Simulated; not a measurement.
A (100) slab of TiAl (P4/mmm (No. 123)), 7 planes, outer planes Ti (top) and Ti (bottom), with 7 atoms (Ti4Al3) in a surface cell of A = 11.505 Å², as cut from the bulk:

```yaml
crystal:
  lattice:
    - [2.82209, 0.00000, 0.00000]
    - [0.00000, 4.07677, 0.00000]
    - [0.00000, 0.00000, 23.46627]
  atoms:
    - { symbol: Ti, position: [0.00000, 0.00000, 0.31961] }
    - { symbol: Al, position: [0.50000, 0.50000, 0.37974] }
    - { symbol: Ti, position: [0.00000, 0.00000, 0.43987] }
    - { symbol: Al, position: [0.50000, 0.50000, 0.50000] }
    - { symbol: Ti, position: [0.00000, 0.00000, 0.56013] }
    - { symbol: Al, position: [0.50000, 0.50000, 0.62026] }
    - { symbol: Ti, position: [0.00000, 0.00000, 0.68039] }
```

All numbers below come from DFT PBE, scalar-relativistic, plane waves, PAW. Settings: cutoff 420 eV, Γ-centred mesh 12×9×1 on the computed 7-atom cell, Gaussian smearing of 0.10 eV; no spin polarisation.

The relaxed slab holds 3 formula units of TiAl and 1 further Ti. Against those formula units in the bulk and the further Ti in its standard state it lies 3.167 eV higher. The formation energy of TiAl from the standard states is -0.811 eV a formula unit (uncorrected, no zero-point or thermal terms).

Question: Over what range can the chemical potential of Ti vary, and what is the surface energy at both ends?

Answer: In contact with the bulk, μ(Ti) + μ(Al) is fixed. With Δμ counted from the standard states, Δμ(Ti) ≤ 0 keeps elemental Ti from forming, and Δμ(Al) ≤ 0 requires Δμ(Ti) ≥ ΔH = -0.811 eV. Other compounds of Ti and Al can narrow this range. Then γ, the mean of both faces, = [3.167 eV − 1.00·Δμ(Ti)]/(2A). At the Ti-rich end (Δμ = 0): 3.167/(2 × 11.505) × 16.02 = 2.20 J/m². At the Ti-poor end: (3.167 + 0.811)/(2 × 11.505) × 16.02 = 2.77 J/m².

Question: How does its energy depend on growth conditions?

Answer: It carries an excess of Ti, so its energy falls by 0.70 J/m² for each eV that μ(Ti) rises: Ti-rich conditions lower it; whether it appears depends on the other terminations.

Time and hardware: 6 of the runs behind this needed 1.9 s to 2.8 min of wall time each (median 9.9 s), on 1 to 4 threads of various AMD EPYC, Arm Neoverse and Intel Xeon processors (where recorded). For example: PBE cell relaxation (2 atoms), 11 s on one thread; PBE single point (2 runs, 2 to 7 atoms), 8.5 to 40 s each on one thread; PBE relaxation (7 atoms), 2.8 min on one thread. The times give a sense of scale, and aren't a controlled comparison. Some hosts were shared with other jobs. The program was a development build.
